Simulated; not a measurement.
# NaMgH4SO6F: 17O NMR of the central transition

Cell: a Materials Project structure (computed, not necessarily an observed phase), atoms as given.

Space group P2_1/m (No. 11); a = 5.7527, b = 7.2647, c = 7.2725 Å, β = 112.45°.

| site | Wyckoff | site symmetry | x | y | z |
| --- | --- | --- | --- | --- | --- |
| Na | 2e | m | 0.3646 | 0.2500 | 0.8010 |
| Mg | 2a | -1 | 0.0000 | 0.0000 | 0.0000 |
| H5 | 4f | 1 | 0.5712 | 0.5683 | 0.6987 |
| H7 | 4f | 1 | 0.7054 | 0.0954 | 0.6334 |
| S | 2e | m | 0.1454 | 0.7500 | 0.6910 |
| O15 | 4f | 1 | 0.1970 | 0.5827 | 0.8212 |
| O17 | 4f | 1 | 0.6716 | 0.0454 | 0.7468 |
| O19 | 2e | m | 0.3361 | 0.7500 | 0.5919 |
| O20 | 2e | m | 0.1106 | 0.2500 | 0.4593 |
| F | 2e | m | 0.1178 | 0.2500 | 0.9788 |

One atom of each set is listed.

Method: Kohn–Sham DFT, PBE, plane waves and PAW, scalar-relativistic, 420 eV cutoff, Γ-centred 4×3×3 k-points, Fermi–Dirac smearing 0.02 eV.

17O has I = 5/2 and Q = -25.58 mb (Pyykkö 2018); at 9.4 T its Larmor frequency is ν₀ = 54.3 MHz. Only the quadrupole interaction is simulated: positions count from each site's isotropic chemical shift, and J coupling is left out, as are shift anisotropy and dipolar coupling, which fast spinning averages.

Question: What does the 17O spectrum (fast magic-angle spinning) show for each site?

Answer: 

| site | first shell | C_Q (MHz) | η | P_Q (MHz) | δ_QIS (ppm) | breadth (kHz) |
| --- | --- | --- | --- | --- | --- | --- |
| O15 | 1 S at 1.50 Å, 1 Mg at 2.11 Å, angle 127°; also 2 Na at 2.63–3.18 Å | -8.56 | 0.15 | 8.59 | -150 | 18.2 |
| O17 | 2 H at 0.99 Å, 1 Mg at 2.10 Å; also 1 Na at 2.45 Å | 8.26 | 0.83 | 9.15 | -170 | 20.9 |
| O19 | 1 S at 1.53 Å; also 4 H at 1.84–1.92 Å | -8.37 | 0.04 | 8.37 | -143 | 16.8 |
| O20 | 1 S at 1.46 Å; also 1 Na at 2.35 Å | -8.05 | 0.05 | 8.05 | -132 | 15.6 |

δ_QIS = −(ν_Q²/30ν₀²)[I(I+1) − 3/4](1 + η²/3) × 10⁶ ppm with ν_Q = 3|C_Q|/[2I(2I−1)]; it falls as 1/B₀² in ppm, and the breadth as 1/B₀ in kHz.

The broadest static pattern spans 69 kHz. The table holds for spinning faster than that; slower spinning leaves sidebands.

At O19 and O20 V_zz points along its bond to S (within 1°) in each case. At O15 V_zz points along the shorter of its two bonds, to S (within 3°).

The largest force is 0.3 eV/Å, so the atoms aren't at the calculated equilibrium and relaxing them would move these values.

The run behind this (28 atoms in its input) took 37 s of wall time on one thread of Arm Neoverse V2. Launch command: `dft run input.yaml --threads 1 --pin off --max-ram 2560MiB --backend cpu --events-out ev --progress --plain --runs-dir out`. The host was shared, and the program was a development build.
